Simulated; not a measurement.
# Ta2O5 (P2/m): relaxation of cell and atoms with PBEsol+D3(BJ)

Aim: the relaxation of cell and atoms of Ta2O5 with PBEsol+D3(BJ).

Everything below comes from runs of the program. Logs are shortened: lines on timing, memory, paths and dates and some standing lists are left out, and cuts for length are marked.

**1. The crystal as given**

It takes space group P2/m (No. 10, monoclinic). Conventional cell: a = 3.841 Å, b = 3.863 Å, c = 6.778 Å, α = 90.00°, β = 105.57°, γ = 90.00°. Ta (site symmetry m) is surrounded by 5 O at 1.90 to 2.00 Å. O (site symmetry 2/m) is surrounded by 2 Ta at 1.90 Å. O (site symmetry m) is surrounded by 3 Ta at 1.98 to 2.21 Å. O (site symmetry m) has 2 Ta at 1.93 Å as nearest neighbours.

The cell comes from a database or a generator and needn't be the stable form of this composition.

**2. Relaxation of cell and atoms, PBEsol+D3(BJ)**

input.yaml reads:

```yaml
crystal:
  lattice:
    - [3.8414080139, 0.0, 0.0]
    - [0.0, 3.86271575, 0.0]
    - [-1.8189421445, 0.0, 6.5289594201]
  atoms:
    - { symbol: Ta, position: [0.35046927, 0.0, 0.20868547] }
    - { symbol: Ta, position: [0.64953073, 0.0, 0.79131453] }
    - { symbol: O, position: [0.5, 0.0, 0.5] }
    - { symbol: O, position: [0.81023943, 0.0, 0.12937875] }
    - { symbol: O, position: [0.18976057, 0.0, 0.87062125] }
    - { symbol: O, position: [0.3378757, 0.5, 0.20167071] }
    - { symbol: O, position: [0.6621243, 0.5, 0.79832929] }
hamiltonian:
  xc: pbesol
  pseudopotentials: { kind: paw }
  dispersion: d3bj
kpoints:
  mp_grid: { grid: [7, 7, 4] }
scf:
  occupations: { method: fermi_dirac, width: 0.05 }
output:
  forces: true
  stress: true
  eigenvalues: true
relax:
  f_tol: 0.01
  max_steps: 40
  cell: { stress_tol: 0.05 }
```

Potentials or basis: built-in PAW.

Run with:

```sh
$ dft run input.yaml --threads 4 --pin off --max-ram 11264MiB --backend cpu --events-out ev --progress --plain --runs-dir out
```

The program printed:

```text
Warning: RAYON_NUM_THREADS=4 ignored (pool sized by the plan → 4); use --threads N
Engine: dft, aarch64-unknown-linux-gnu
Pseudopotentials: kind: paw
Pseudopotential: Ta, paw, valence charge 13, recommended cutoff 420 eV (normal), Ta.paw
Pseudopotential: O, paw, valence charge 6, recommended cutoff 420 eV (normal), O.paw
Functional definition: PBEsol
  exchange = pbesol_x
  correlation = pbesol_c
Crystal: 7 atoms, lattice volume = 96.878 Å³
Basis set: ecut = 420 eV, 1913 PW (Γ), exchange–correlation on 54×54×96 points (8 copies of the dense FFT grid, shifted against one another)
Bands: 35, of which v1, the nominal top of the filled ones, is band 28 counted from 1 (27 counted from 0)
Symmetry: 4 space group operations
Space group: P2/m (ITA 10), of the structure as read, at distance tolerance 4.6e-5 Å
k-points: 60 of 196
Non-local potential: Ta, projectors of the file, l = 0: 3, l = 1: 2, l = 2: 2, l = 3: 1
Non-local potential: O, projectors of the file, l = 0: 2, l = 1: 2, l = 2: 1
PAW form: soft (Blöchl's): semilocal exchange-correlation on the pseudo side does not see the compensation charge
PAW frozen core: Ta, regenerated for the run's functional, and the local potential with it (the file was generated under x = pbe(κ = 0.804, μ = 0.2195149727645171), c = pbe(β = 0.06672455060314922))
PAW frozen core: O, regenerated for the run's functional, and the local potential with it (the file was generated under x = pbe(κ = 0.804, μ = 0.2195149727645171), c = pbe(β = 0.06672455060314922))
PAW one-centre angular grid: Ta, 590 points (default); XC on 64 Gauss nodes
PAW one-centre angular grid: O, 110 points (default); XC on 64 Gauss nodes
Initial density: superposition of atomic densities (neutral atoms: chi_scale 0, normalization atom), corrected by the library's trained network
Initial wavefunctions: pseudopotential atomic-orbital guess
Functional: x = pbesol(κ = 0.804, μ = 0.12345679012345678), c = pbesol(β = 0.046)
SCF iter   1: F=—  HF=-22425.750888 eV  |F-HF|=—  |Δ(HF+E_count)|=         —  Δρ=1.76e-2  dr2=2.57e-1  ethr=1.77e-3  ⟨swp⟩=5.9  Hψ=8799  notcnv=0  defer=2
preconditioner: auto → Resta (q_TF=auto, 2.490 Å⁻¹)  ε∞=5.5  [insulator: Δε(μ)=1.980 eV  Ē_g=11.243 eV  σ=0.050 eV  W_gap=1.00  n_scr=26 (ndim 8)  ℏωp=23.9 eV  f_vac=0.158  D(μ)=0.00/eV (n_scr^D=0)  ε∞_Penn≈5.5]
SCF iter   2: F=—  HF=-22425.695282 eV  |F-HF|=—  |Δ(HF+E_count)|=   5.56e-2  Δρ=4.74e-3  dr2=1.58e-2  ethr=4.59e-4  ⟨swp⟩=2.0  Hψ=3839  notcnv=0  defer=80
SCF iter   3: F=—  HF=-22425.692260 eV  |F-HF|=—  |Δ(HF+E_count)|=   3.02e-3  Δρ=1.42e-3  dr2=1.38e-3  ethr=2.83e-5  ⟨swp⟩=2.0  Hψ=3188  notcnv=0  defer=80
SCF iter   4: F=—  HF=-22425.692469 eV  |F-HF|=—  |Δ(HF+E_count)|=   2.08e-4  Δρ=7.27e-4  dr2=4.47e-4  ethr=2.46e-6  ⟨swp⟩=2.1  Hψ=3570  notcnv=0  defer=80
SCF iter   5: F=—  HF=-22425.692399 eV  |F-HF|=—  |Δ(HF+E_count)|=   6.95e-5  Δρ=1.49e-4  dr2=2.14e-5  ethr=7.99e-7  ⟨swp⟩=2.0  Hψ=3186  notcnv=0  defer=80
SCF iter   6: F=—  HF=-22425.691957 eV  |F-HF|=—  |Δ(HF+E_count)|=   4.42e-4  Δρ=6.14e-5  dr2=4.55e-6  ethr=3.82e-8  ⟨swp⟩=2.4  Hψ=3449  notcnv=0  defer=80
SCF iter   7: F=—  HF=-22425.691958 eV  |F-HF|=—  |Δ(HF+E_count)|=   1.00e-6  Δρ=3.11e-5  dr2=1.27e-6  ethr=8.13e-9  ⟨swp⟩=2.0  Hψ=3022  notcnv=0  defer=80
SCF iter   8: F=—  HF=-22425.691959 eV  |F-HF|=—  |Δ(HF+E_count)|=   8.53e-7  Δρ=2.11e-5  dr2=4.19e-7  ethr=2.26e-9  ⟨swp⟩=2.0  Hψ=3121  notcnv=0  defer=80
SCF iter   9: F=-22425.691959 eV  HF=-22425.691959 eV  |F-HF|=6.96e-8  |Δ(HF+E_count)|=   2.29e-7  Δρ=4.09e-6  dr2=2.49e-8  ethr=1.79e-10  ⟨swp⟩=8.2  Hψ=9079  notcnv=0
SCF 1 converged in 9 iterations: F = -22425.691959 eV  dr2 = 2.49e-8
relax step   1: F+E_penalty+E_count = -22425.69195893 eV  Δ(F+E_penalty+E_count) = +0.000e0 eV  max|allowed force component| = 9.636e-2 eV/Å  Δτ_max = 0.0000 Å  P = -3.038 GPa  Ω = 96.878 Å³  (9 SCF iters, dr2 threshold 1.00e-7 eV, accepted)
Crystal: 7 atoms, lattice volume = 95.407 Å³
Basis set: ecut = 420 eV, 1853 PW (Γ), exchange–correlation on 54×54×96 points (8 copies of the dense FFT grid, shifted against one another)
Initial density: handed on by an earlier stage of this run
Initial wavefunctions: those handed on with the density
iter 1 solved again at ethr=1.04e-5 eV; its pass at ethr=3.10e-3 eV (dr2=5.80e-3 eV) is discarded
SCF iter   1: F=—  HF=-22425.713172 eV  |F-HF|=—  |Δ(HF+E_count)|=         —  Δρ=2.75e-3  dr2=6.11e-3  ethr=1.04e-5  ⟨swp⟩=1.3  Hψ=11436  notcnv=0
preconditioner: auto → Resta (q_TF=auto, 2.496 Å⁻¹)  ε∞=5.4  [insulator: Δε(μ)=2.266 eV  Ē_g=11.513 eV  σ=0.050 eV  W_gap=1.00  n_scr=26 (ndim 8)  ℏωp=24.0 eV  f_vac=0.150  D(μ)=0.00/eV (n_scr^D=0)  ε∞_Penn≈5.4]
SCF iter   2: F=—  HF=-22425.711556 eV  |F-HF|=—  |Δ(HF+E_count)|=   1.62e-3  Δρ=1.03e-3  dr2=1.31e-3  ethr=1.04e-5  ⟨swp⟩=2.0  Hψ=3240  notcnv=0
SCF iter   3: F=—  HF=-22425.711243 eV  |F-HF|=—  |Δ(HF+E_count)|=   3.13e-4  Δρ=5.09e-4  dr2=3.44e-4  ethr=2.34e-6  ⟨swp⟩=2.9  Hψ=3668  notcnv=0
[... 66 lines left out ...]
Crystal: 7 atoms, lattice volume = 95.594 Å³
iter 1 solved again at ethr=3.02e-8 eV; its pass at ethr=3.10e-3 eV (dr2=1.69e-5 eV) is discarded
SCF iter   1: F=—  HF=-22425.706618 eV  |F-HF|=—  |Δ(HF+E_count)|=         —  Δρ=1.79e-4  dr2=1.81e-5  ethr=3.02e-8  ⟨swp⟩=3.0  Hψ=11479  notcnv=0
preconditioner: auto → Resta (q_TF=auto, 2.496 Å⁻¹)  ε∞=5.4  [insulator: Δε(μ)=2.232 eV  Ē_g=11.496 eV  σ=0.050 eV  W_gap=1.00  n_scr=26 (ndim 8)  ℏωp=24.0 eV  f_vac=0.155  D(μ)=0.00/eV (n_scr^D=0)  ε∞_Penn≈5.4]
SCF iter   2: F=—  HF=-22425.706170 eV  |F-HF|=—  |Δ(HF+E_count)|=   4.48e-4  Δρ=9.70e-5  dr2=5.63e-6  ethr=3.02e-8  ⟨swp⟩=2.6  Hψ=3523  notcnv=0
SCF iter   3: F=—  HF=-22425.706169 eV  |F-HF|=—  |Δ(HF+E_count)|=   5.64e-7  Δρ=3.75e-5  dr2=1.13e-6  ethr=1.01e-8  ⟨swp⟩=2.8  Hψ=3770  notcnv=0
SCF iter   4: F=-22425.706169 eV  HF=-22425.706169 eV  |F-HF|=2.11e-8  |Δ(HF+E_count)|=   2.09e-7  Δρ=8.72e-6  dr2=6.60e-8  ethr=1.22e-10  ⟨swp⟩=3.9  Hψ=9072  notcnv=0
SCF 8 converged in 4 iterations: F = -22425.706169 eV  dr2 = 6.60e-8
relax step   8: F+E_penalty+E_count = -22425.70616903 eV  Δ(F+E_penalty+E_count) = +1.213e-4 eV  max|allowed force component| = 1.733e-3 eV/Å  Δτ_max = 0.0022 Å  P = +0.001 GPa  Ω = 95.594 Å³  energy of the carried Pulay correction = +1.658e-4 eV  (4 SCF iters, dr2 threshold 6.81e-8 eV, accepted)
iter 1 solved again at ethr=2.94e-8 eV; its pass at ethr=3.10e-3 eV (dr2=1.65e-5 eV) is discarded
SCF iter   1: F=—  HF=-22425.706374 eV  |F-HF|=—  |Δ(HF+E_count)|=         —  Δρ=4.31e-5  dr2=1.74e-7  ethr=2.94e-8  ⟨swp⟩=4.0  Hψ=15521  notcnv=0
preconditioner: auto → Resta (q_TF=auto, 2.496 Å⁻¹)  ε∞=5.4  [insulator: Δε(μ)=2.233 eV  Ē_g=11.496 eV  σ=0.050 eV  W_gap=1.00  n_scr=26 (ndim 8)  ℏωp=24.0 eV  f_vac=0.155  D(μ)=0.00/eV (n_scr^D=0)  ε∞_Penn≈5.4]
SCF iter   2: F=—  HF=-22425.705959 eV  |F-HF|=—  |Δ(HF+E_count)|=   4.15e-4  Δρ=2.16e-5  dr2=6.54e-8  ethr=3.12e-10  ⟨swp⟩=3.0  Hψ=4276  notcnv=0
SCF iter   3: F=—  HF=-22425.705968 eV  |F-HF|=—  |Δ(HF+E_count)|=   8.67e-6  Δρ=1.05e-5  dr2=1.83e-8  ethr=1.17e-10  ⟨swp⟩=2.1  Hψ=3175  notcnv=0
SCF iter   4: F=—  HF=-22425.705971 eV  |F-HF|=—  |Δ(HF+E_count)|=   2.63e-6  Δρ=1.51e-6  dr2=3.16e-9  ethr=3.26e-11  ⟨swp⟩=2.0  Hψ=2802  notcnv=0
SCF iter   5: F=—  HF=-22425.705971 eV  |F-HF|=—  |Δ(HF+E_count)|=   2.12e-8  Δρ=1.35e-6  dr2=1.00e-9  ethr=5.64e-12  ⟨swp⟩=2.0  Hψ=2991  notcnv=0
SCF iter   6: F=—  HF=-22425.705971 eV  |F-HF|=—  |Δ(HF+E_count)|=   2.56e-8  Δρ=7.04e-7  dr2=4.18e-10  ethr=1.79e-12  ⟨swp⟩=2.0  Hψ=3177  notcnv=0
SCF iter   7: F=-22425.705971 eV  HF=-22425.705971 eV  |F-HF|=1.71e-10  |Δ(HF+E_count)|=   2.15e-9  Δρ=1.37e-7  dr2=1.85e-11  ethr=1.00e-12  ⟨swp⟩=3.2  Hψ=8248  notcnv=0
SCF 9 converged in 7 iterations: F = -22425.705971 eV  dr2 = 1.85e-11
relax step   9: F+E_penalty+E_count = -22425.70597077 eV  Δ(F+E_penalty+E_count) = +1.983e-4 eV  max|allowed force component| = 1.727e-3 eV/Å  Δτ_max = 0.0000 Å  P = -0.000 GPa  Ω = 95.594 Å³  stress off target by 1.66e-2 GPa  SCF on the basis re-selected at this cell (its energy is not comparable with the rows above)  (7 SCF iters)
basis re-selected at this cell: Δ(F+E_penalty+E_count) = +1.983e-4 eV, ΔP = -0.002 GPa vs the last step (what re-selecting the basis moved, of the pressure what is left beyond the Pulay correction that the steps carried, after the strain that the cell walked since its last selection, with what the two solves' SCF thresholds leave and, on support functions, any second-order correction that the steps lacked; it is no measure of the basis error at this ecutwfc). This SCF's stress stands 1.66e-2 GPa from its target on what of the cell is left free (relax.cell.stress_tol is 5.00e-2 GPa) and its largest allowed force component is 1.73e-3 eV/Å (relax.f_tol is 1.00e-2 eV/Å): within both
SCF converged after 7 iterations
Free energy (F): -22425.705971 eV
Harris-Foulkes:  -22425.705971 eV  (|F-HF|=1.71e-10)
Internal energy: -22425.705971 eV  (E = F + TS)
E sigma→0 (E₀):  -22425.705971 eV
Fermi energy:    8.229618 eV
--- Per-component energies (eV) ---
  E_band       = -543.990063
  E_kinetic    = 1600.033447
  E_local      = -4410.498121  (includes V_loc(G=0)·N_el)
  E_nonlocal   = 276.214027
  E_hartree    = 1635.385428
  E_xc         = -794.504637
  E_vxc        = -869.958845  (∫ρ·V_xc dr)
  E_paw        = -17308.338293  (= ΣΔE_a)
  E_vpaw       = -410.563891  (= ΣTr[D̂ρ^β])
  E_aug_tail   = 0.012364  (compensation charges beyond the density's cutoff)
  E_ewald      = -3423.467505
  E_disp       = -1.146414  (pairwise vdW)
  E_core_change = 0.603732  (= ΣΔE_core)
  E_smearing   = -0.000000  (= −TS)
  E_closure    = 0.000000  (closes the sum)
  Σ components = -22425.705971   (vs F -22425.705971, Δ=0.00e0)
--- Forces (eV/Å), atoms counted from 1 ---
  atom   1  Ta    -0.00002069    -0.00000000     0.00172687
  atom   2  Ta     0.00002069     0.00000000    -0.00172687
  atom   3  O      0.00000000     0.00000000     0.00000000
  atom   4  O     -0.00002163    -0.00000000     0.00012761
  atom   5  O      0.00002163     0.00000000    -0.00012761
  atom   6  O     -0.00017740    -0.00000000    -0.00075368
  atom   7  O      0.00017740     0.00000000     0.00075368
  max |Σ_I F_I| component: 2.71e-20 eV/Å
--- Stress (GPa, compression-positive) ---
       -0.000819       0.000000      -0.013881
        0.000000       0.003778      -0.000000
       -0.013882      -0.000000      -0.004443
  P = ⅓ Tr σ = -0.0005 GPa (-0.005 kbar)
--- Band table (eV; the first three rows and the last of 60) ---
  k-point 0: bands = ["-60.4970", "-60.4876", "-27.3401", "-27.1481", "-27.0813", "-27.0720", "-26.9632", "-26.9402", "-11.3487", "-10.5405", "-9.8481", "-9.7695", "-9.7459", "2.0048", "2.0452", "2.1076", "3.7795", "3.9296", "4.5367", "4.6901", "5.0177", "5.3495", "5.6034", "6.0565", "6.2327", "6.3191", "6.5302", "6.5607", "9.3448", "9.7782", "9.9653", "11.4700", "11.5573", "12.4615", "13.0698"]
  k-point 1: bands = ["-60.4968", "-60.4878", "-27.3081", "-27.1499", "-27.1061", "-27.0794", "-26.9615", "-26.9419", "-11.2640", "-10.5460", "-9.9451", "-9.8337", "-9.6686", "1.3040", "2.0049", "2.9699", "3.8452", "4.1775", "4.4633", "4.4837", "4.9174", "5.3905", "5.7221", "6.1226", "6.2096", "6.2337", "6.4700", "6.4822", "9.3249", "9.8014", "9.9334", "11.4037", "11.6826", "12.9215", "12.9893"]
  k-point 2: bands = ["-60.4966", "-60.4880", "-27.2573", "-27.1589", "-27.1516", "-27.0777", "-26.9596", "-26.9439", "-11.1645", "-10.5544", "-10.0652", "-9.8305", "-9.6474", "1.0469", "1.9165", "3.5658", "3.9305", "4.1835", "4.3726", "4.6070", "4.6233", "5.4328", "5.8941", "6.0408", "6.2377", "6.2464", "6.3516", "6.3988", "9.3068", "9.8228", "9.9075", "11.3318", "11.8020", "12.9167", "13.0074"]
  k-point 59: bands = ["-60.4919", "-60.4895", "-27.3325", "-27.2833", "-27.1471", "-27.0839", "-27.0712", "-27.0624", "-10.3143", "-9.7900", "-9.5233", "-8.3814", "-8.3347", "0.9064", "1.5941", "1.6571", "1.7903", "2.0314", "2.1580", "2.3170", "2.7161", "3.2580", "4.4722", "4.6760", "4.8116", "6.3735", "6.9685", "7.0742", "10.4491", "12.1440", "12.6874", "13.1044", "13.5700", "13.8246", "14.6801"]
--- Relaxed structure (7 steps of the walk, 7 accepted, 2 SCFs on fresh bases) ---
  F+E_penalty+E_count = -22425.70597077 eV   max|allowed force component| = 1.727e-3 eV/Å   (the final SCF, on the basis selected at the relaxed cell)
  cell:  # Å, volume = 95.5940 Å³
    - [3.8270928138832994, -6.040862225725923e-18, -0.027205624868775702]
    - [-6.074370017050476e-18, 3.8513652619673033, -5.659436521520755e-18]
    - [-1.8584031701449895, -6.70546461109405e-18, 6.49876069217613]
  atoms:
    - { symbol: Ta, position: [0.3536525312386251, -3.1462045702954226e-19, 0.20784717763016247] }
    - { symbol: Ta, position: [0.6463474687613748, 3.146204570295417e-19, 0.7921528223698375] }
    - { symbol: O, position: [0.5, -1.925929944387236e-34, 0.5] }
    - { symbol: O, position: [0.8145672629296238, 1.6726383535419416e-19, 0.12982441713255402] }
    - { symbol: O, position: [0.18543273707037602, -1.6726383535419474e-19, 0.8701755828674461] }
    - { symbol: O, position: [0.34928365212823376, 0.5, 0.2007016948750286] }
    - { symbol: O, position: [0.6507163478717661, 0.5, 0.7992983051249712] }
```

Wall time 30 s (4 threads of Arm Neoverse V1, shared host); peak memory 0.51 GiB.

What came out:

* Free energy: -22425.7060 eV
* Relaxed volume: 13.66 Å³/atom
* Relaxed cell: a = 3.827 Å, b = 3.851 Å, c = 6.759 Å, α = 90.00°, β = 106.37°, γ = 90.00°
* Space group after relaxing (to 0.05 Å): Cmmm (No. 65)
* Energy gained by relaxing: 2.0 meV/atom
* Ionic steps: 9
* Pressure after relaxing: 0.0 GPa
* Band gap on the k mesh: 2.23 eV, indirect (least direct gap 2.78 eV)

Step by step:
| step | energy change (eV) | largest force (eV/Å) | volume (Å³) |
| --- | --- | --- | --- |
| 1 | 0.0000 | 0.1005 | 96.88 |
| 2 | -0.0188 | 0.0199 | 95.41 |
| 3 | -0.0184 | 0.0204 | 95.61 |
| 4 | -0.0186 | 0.0083 | 95.62 |
| 5 | -0.0186 | 0.0024 | 95.63 |
| 6 | -0.0140 | 0.0025 | 95.63 |
| 7 | -0.0143 | 0.0132 | 95.56 |
| 8 | -0.0142 | 0.0017 | 95.59 |
| 9 | -0.0140 | 0.0017 | 95.59 |

Final structure:
```yaml
crystal:
  lattice:
    - [3.82709, 0.00000, -0.02721]
    - [0.00000, 3.85137, 0.00000]
    - [-1.85840, 0.00000, 6.49876]
  atoms:
    - { symbol: Ta, position: [0.35365, 0.00000, 0.20785] }
    - { symbol: Ta, position: [0.64635, 0.00000, 0.79215] }
    - { symbol: O, position: [0.50000, 0.00000, 0.50000] }
    - { symbol: O, position: [0.81457, 0.00000, 0.12982] }
    - { symbol: O, position: [0.18543, 0.00000, 0.87018] }
    - { symbol: O, position: [0.34928, 0.50000, 0.20070] }
    - { symbol: O, position: [0.65072, 0.50000, 0.79930] }
```

Levels at points of the mesh, in eV from the valence-band top:
| k point | band 24 | band 25 | band 26 | band 27 | band 28 | band 29 | band 30 | band 31 | band 32 | band 33 |
| --- | --- | --- | --- | --- | --- | --- | --- | --- | --- | --- |
| (0.00, 0.00, 0.00) | -1.02 | -0.84 | -0.76 | -0.54 | -0.51 | 2.27 | 2.70 | 2.89 | 4.40 | 4.48 |
| (0.00, 0.00, -0.50) | -1.03 | -0.84 | -0.83 | -0.72 | -0.68 | 2.23 | 2.75 | 2.83 | 4.26 | 4.73 |

Caveat: odd divisions of the mesh miss points on the zone boundary, where band edges often lie, so the gap on the mesh can be too wide; the plane-wave basis is chosen anew once the cell has moved, so the energies of steps on either side of that aren't comparable; the pressure holds a Pulay correction of +0.7 GPa for the finite cutoff; spin-orbit coupling is left out, which moves the levels of the heavy elements; the PAW data sets come from PBE, with cores solved anew for the run's functional, which leaves a small shift of forces and pressure. A k mesh can miss the band edges.
